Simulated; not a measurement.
Relaxed structure of H2O on the (001) surface of MoS2, one molecule per 34.4 Å² (the molecule's atoms stand last):

```
CELL_PARAMETERS angstrom
6.30590 0.00000 0.00000
-3.15295 5.46107 0.00000
0.00000 0.00000 21.97543
ATOMIC_POSITIONS crystal
S 0.66667 0.33333 0.36404
S 0.66667 0.83333 0.36404
S 0.16667 0.33333 0.36404
S 0.16667 0.83333 0.36404
Mo 0.33349 0.16678 0.43549
Mo 0.33296 0.66644 0.43542
Mo 0.83350 0.16721 0.43523
Mo 0.83340 0.66630 0.43544
S 0.66694 0.33304 0.50680
S 0.66706 0.83421 0.50644
S 0.16611 0.33306 0.50675
S 0.16666 0.83330 0.50685
O 0.52337 0.51775 0.63924
H 0.36582 0.48442 0.65500
H 0.57847 0.66475 0.61478
```

These are results of an electronic-structure code, DFT PBE+D3(BJ), scalar-relativistic, plane waves, PAW, not measurements. Plane waves to 420 eV, a k mesh through Γ of 3×3×1 on the computed 15-atom cell and Gaussian smearing (0.05 eV); no spin polarisation. A dipole correction removes the field between periodic images along c.

The slab and the molecular layer are also computed alone at these places.

(1) How does the adsorption energy per molecule split into interaction and deformation?

(2) How much charge moves across the plane at z = 12.32 Å, midway between slab and molecule?

Answers

(1) E_ads = -0.173 eV: interaction of the rigid parts -0.153 eV, deformation of the slab +0.004 eV, deformation of the molecule with its lateral interactions -0.024 eV.

(2) No net charge (under 0.01 e); half the integral of |Δρ| is 0.07 e.

Wall time of the runs, where recorded: PBE+D3(BJ) single point (3 runs, 3 to 15 atoms), 1.2 to 5.4 s each on 4 threads; PBE+D3(BJ) cell relaxation (3 atoms), 31 s on one thread; PBE+D3(BJ) relaxation (4 runs, 3 to 15 atoms), 11 s to 2.1 min each on 1 to 4 threads. They ran on Arm Neoverse V1 or Intel Xeon 6975P-C (Granite Rapids), where recorded. This isn't a like-for-like benchmark. Some hosts were shared with other jobs. The program was a development build.
